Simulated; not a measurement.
Relaxing Si$_{53}$Au

The calculation used DFT PBE, scalar-relativistic, plane waves, PAW. Run with 420 eV cutoff, 2×2×2 k-mesh, Gaussian smearing of 0.01 eV, collinear spin.

What was changed: Au on a Si site (Wyckoff letter a), charge +0, atoms relaxed at the host's cell.

Spin-orbit coupling is left out, which matters for the bands and energies of heavy elements. The starting moments weren't kept.

In a supercell of 54 atoms the defect feels its periodic images, and the cell reads as a metal on the mesh, so a level in the gap can't be told from a carrier in the bands.

Command:

```bash
dft run input.yaml --threads 8 --pin off --max-ram 20480MiB --backend cpu --events-out ev --progress --plain --runs-dir out
```

Input:

```yaml
crystal:
  lattice:
    - [-8.2051406327, -8.2051406327, 0.0]
    - [-8.2051406327, 0.0, -8.2051406327]
    - [0.0, -8.2051406327, -8.2051406327]
  atoms:
    - { symbol: Au, position: [0.4220105204, 0.4033086459, 0.4202087213], spin: 0.2 }
    - { symbol: Si, position: [0.0833333333, 0.4166666667, 0.4166666667] }
    - { symbol: Si, position: [0.75, 0.4166666667, 0.4166666667] }
    - { symbol: Si, position: [0.4166666667, 0.0833333333, 0.4166666667] }
    - { symbol: Si, position: [0.0833333333, 0.0833333333, 0.4166666667] }
    - { symbol: Si, position: [0.75, 0.0833333333, 0.4166666667] }
    - { symbol: Si, position: [0.4166666667, 0.75, 0.4166666667] }
    - { symbol: Si, position: [0.0833333333, 0.75, 0.4166666667] }
    - { symbol: Si, position: [0.75, 0.75, 0.4166666667] }
    - { symbol: Si, position: [0.4166666667, 0.4166666667, 0.0833333333] }
    - { symbol: Si, position: [0.0833333333, 0.4166666667, 0.0833333333] }
    - { symbol: Si, position: [0.75, 0.4166666667, 0.0833333333] }
    - { symbol: Si, position: [0.4166666667, 0.0833333333, 0.0833333333] }
    - { symbol: Si, position: [0.0833333333, 0.0833333333, 0.0833333333] }
    - { symbol: Si, position: [0.75, 0.0833333333, 0.0833333333] }
    - { symbol: Si, position: [0.4166666667, 0.75, 0.0833333333] }
    - { symbol: Si, position: [0.0833333333, 0.75, 0.0833333333] }
    - { symbol: Si, position: [0.75, 0.75, 0.0833333333] }
    - { symbol: Si, position: [0.4166666667, 0.4166666667, 0.75] }
    - { symbol: Si, position: [0.0833333333, 0.4166666667, 0.75] }
    - { symbol: Si, position: [0.75, 0.4166666667, 0.75] }
    - { symbol: Si, position: [0.4166666667, 0.0833333333, 0.75] }
    - { symbol: Si, position: [0.0833333333, 0.0833333333, 0.75] }
    - { symbol: Si, position: [0.75, 0.0833333333, 0.75] }
    - { symbol: Si, position: [0.4166666667, 0.75, 0.75] }
    - { symbol: Si, position: [0.0833333333, 0.75, 0.75] }
    - { symbol: Si, position: [0.75, 0.75, 0.75] }
    - { symbol: Si, position: [0.4934131312, 0.4855867212, 0.5109584422], spin: 0.2 }
    - { symbol: Si, position: [0.1683151925, 0.4948927705, 0.5033343934], spin: 0.2 }
    - { symbol: Si, position: [0.8333333333, 0.5, 0.5] }
    - { symbol: Si, position: [0.4978533145, 0.1812499626, 0.4966393368], spin: 0.2 }
    - { symbol: Si, position: [0.1666666667, 0.1666666667, 0.5] }
    - { symbol: Si, position: [0.8333333333, 0.1666666667, 0.5] }
    - { symbol: Si, position: [0.5, 0.8333333333, 0.5] }
    - { symbol: Si, position: [0.1666666667, 0.8333333333, 0.5] }
    - { symbol: Si, position: [0.8333333333, 0.8333333333, 0.5] }
    - { symbol: Si, position: [0.4974703129, 0.5024921954, 0.1700755173], spin: 0.2 }
    - { symbol: Si, position: [0.1666666667, 0.5, 0.1666666667] }
    - { symbol: Si, position: [0.8333333333, 0.5, 0.1666666667] }
    - { symbol: Si, position: [0.5, 0.1666666667, 0.1666666667] }
    - { symbol: Si, position: [0.1666666667, 0.1666666667, 0.1666666667] }
    - { symbol: Si, position: [0.8333333333, 0.1666666667, 0.1666666667] }
    - { symbol: Si, position: [0.5, 0.8333333333, 0.1666666667] }
    - { symbol: Si, position: [0.1666666667, 0.8333333333, 0.1666666667] }
    - { symbol: Si, position: [0.8333333333, 0.8333333333, 0.1666666667] }
    - { symbol: Si, position: [0.5, 0.5, 0.8333333333] }
    - { symbol: Si, position: [0.1666666667, 0.5, 0.8333333333] }
    - { symbol: Si, position: [0.8333333333, 0.5, 0.8333333333] }
    - { symbol: Si, position: [0.5, 0.1666666667, 0.8333333333] }
    - { symbol: Si, position: [0.1666666667, 0.1666666667, 0.8333333333] }
    - { symbol: Si, position: [0.8333333333, 0.1666666667, 0.8333333333] }
    - { symbol: Si, position: [0.5, 0.8333333333, 0.8333333333] }
    - { symbol: Si, position: [0.1666666667, 0.8333333333, 0.8333333333] }
    - { symbol: Si, position: [0.8333333333, 0.8333333333, 0.8333333333] }
  host:
    lattice:
      - [0.0, 2.7350468776, 2.7350468776]
      - [2.7350468776, 0.0, 2.7350468776]
      - [2.7350468776, 2.7350468776, 0.0]
    atoms:
      - { symbol: Si, position: [0.75, 0.75, 0.75] }
      - { symbol: Si, position: [0.5, 0.5, 0.5] }
basis:
  ecutwfc: 420
  xc_grid: 2
kpoints:
  mp_grid: { grid: [2, 2, 2], shift: [0.0, 0.0, 0.0] }
hamiltonian:
  xc: pbe
scf:
  occupations: { method: gaussian, width: 0.01 }
output:
  forces: true
  stress: false
  eigenvalues: true
  populations: true
  charged_corrections:
    defect_position: [0.41666667, 0.41666667, 0.41666667]
    epsilon: [[12.9823, 0.0, 0.0], [0.0, 12.9823, 0.0], [0.0, 0.0, 12.9823]]
  write_density: true
  write_potential: true
  elf: true
  volumetric_format: npy
magnetization:
  spin_polarized: true
relax:
  adjacent_minimum: "off"
  f_tol: 0.025
  max_steps: 45
```

F is the free energy.

Steps:

```tsv
step	F − F(1) (eV)	largest force component (eV/Å)
1	0.0000	3.054
2	-0.8577	0.594
3	-0.9133	0.166
4	-0.9200	0.058
5	-0.9219	0.009
```

Relaxed structure:

```
CELL_PARAMETERS angstrom
-8.20514 -8.20514 0.00000
-8.20514 0.00000 -8.20514
0.00000 -8.20514 -8.20514
ATOMIC_POSITIONS crystal
Au 0.41660 0.41661 0.41671
Si 0.08364 0.41707 0.41656
Si 0.74930 0.41584 0.41774
Si 0.41727 0.08355 0.41663
Si 0.08390 0.08330 0.41707
Si 0.75184 0.08226 0.41649
Si 0.41619 0.74893 0.41772
Si 0.08241 0.75165 0.41640
Si 0.74986 0.74968 0.41688
Si 0.41598 0.41584 0.08282
Si 0.08225 0.41643 0.08403
Si 0.74921 0.41599 0.08401
Si 0.41665 0.08200 0.08436
Si 0.08356 0.08359 0.08275
Si 0.75011 0.08285 0.08349
Si 0.41614 0.74911 0.08396
Si 0.08303 0.74992 0.08346
Si 0.74955 0.74931 0.08405
Si 0.41605 0.41571 0.75231
Si 0.08368 0.41705 0.74959
Si 0.75014 0.41624 0.75031
Si 0.41728 0.08350 0.74968
Si 0.08363 0.08342 0.74997
Si 0.75014 0.08281 0.75057
Si 0.41646 0.74992 0.75027
Si 0.08306 0.74989 0.75054
Si 0.74991 0.74964 0.75052
Si 0.50070 0.50025 0.50489
Si 0.16062 0.50423 0.50100
Si 0.83318 0.49977 0.50040
Si 0.50440 0.16068 0.50108
Si 0.16732 0.16707 0.50016
Si 0.83370 0.16599 0.50074
Si 0.49996 0.83305 0.50036
Si 0.16640 0.83312 0.50077
Si 0.83288 0.83276 0.50066
Si 0.50064 0.50054 0.16085
Si 0.16613 0.50011 0.16671
Si 0.83194 0.49952 0.16773
Si 0.50034 0.16602 0.16684
Si 0.16659 0.16636 0.16701
Si 0.83336 0.16619 0.16666
Si 0.49976 0.83170 0.16775
Si 0.16628 0.83337 0.16656
Si 0.83310 0.83292 0.16687
Si 0.50026 0.50004 0.83329
Si 0.16621 0.50011 0.83381
Si 0.83328 0.49973 0.83360
Si 0.50032 0.16584 0.83415
Si 0.16728 0.16709 0.83245
Si 0.83365 0.16623 0.83357
Si 0.50000 0.83307 0.83349
Si 0.16644 0.83344 0.83353
Si 0.83313 0.83287 0.83407
```

The run converged. The run took 6.4 min on 8 threads of AMD EPYC (Zen 3), with other jobs on the host, peak memory 8.4 GiB.